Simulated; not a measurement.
# Bands of NbN

```
Nb N
1.0
     2.96700    0.00000    0.00000
    -1.48350    2.56950    0.00000
     0.00000    0.00000    5.53800
Nb N
2 2
Direct
  0.33333 0.66667 0.25000
  0.66667 0.33333 0.75000
  0.00000 0.00000 0.00000
  0.00000 0.00000 0.50000
```

Atom numbers follow the list: Nb1, Nb2, N3, N4.

The cell comes from COD entry 1539168, which wasn't checked; take it as a given geometry.

Computed with DFT, LDA, all-electron LAPW, scalar-relativistic.

Numerical set-up: a Γ-centred 13×13×6 k mesh, Fermi–Dirac smearing of 0.03 eV, basis error target 0.5 meV/atom, no spin polarisation.

Points in fractions of the reciprocal vectors of this cell: Γ (0, 0, 0), M (0.5, 0, 0), K (0.333, 0.333, 0), A (0, 0, 0.5), L (0.5, 0, 0.5), H (0.333, 0.333, 0.5). The path runs Γ–M–K–Γ–A–L–H–A–L. Energies are in eV from the Fermi level; (×n) counts levels within 4 meV of each other, which need not be degenerate by symmetry.

Q: List the levels at H between -20 and 2.5 eV.

A: -15.34 (×2), -7.97 (×2), -6.10 (×2), -4.95 (×2), -0.64 (×2), 1.73 (×2).

Q: List the levels at M between -20 and 2.5 eV.

A: -15.67, -15.27, -8.62, -7.22, -6.49, -6.23, -3.98, -3.63, -3.54, 0.61, 1.39, 1.79.

Q: List the levels at Γ between -20 and 2.5 eV.

A: -17.25, -14.65, -8.84, -5.22 (×2), -4.12 (×2), -2.91, -2.76, -1.09 (×2), 0.27 (×2), 0.65.

Q: What is the band gap?

A: none: bands cross the Fermi level, a metal.

Run time: the run behind this (4 atoms in its input) took 1.9 min of wall time on one thread of Arm Neoverse V1, with a peak memory of 0.68 GiB. Command: `dft run input.yaml --threads 1 --pin off --max-ram 4096MiB --backend cpu --events-out ev --progress --plain --runs-dir out`. The host was shared with other jobs. The program was a development build.
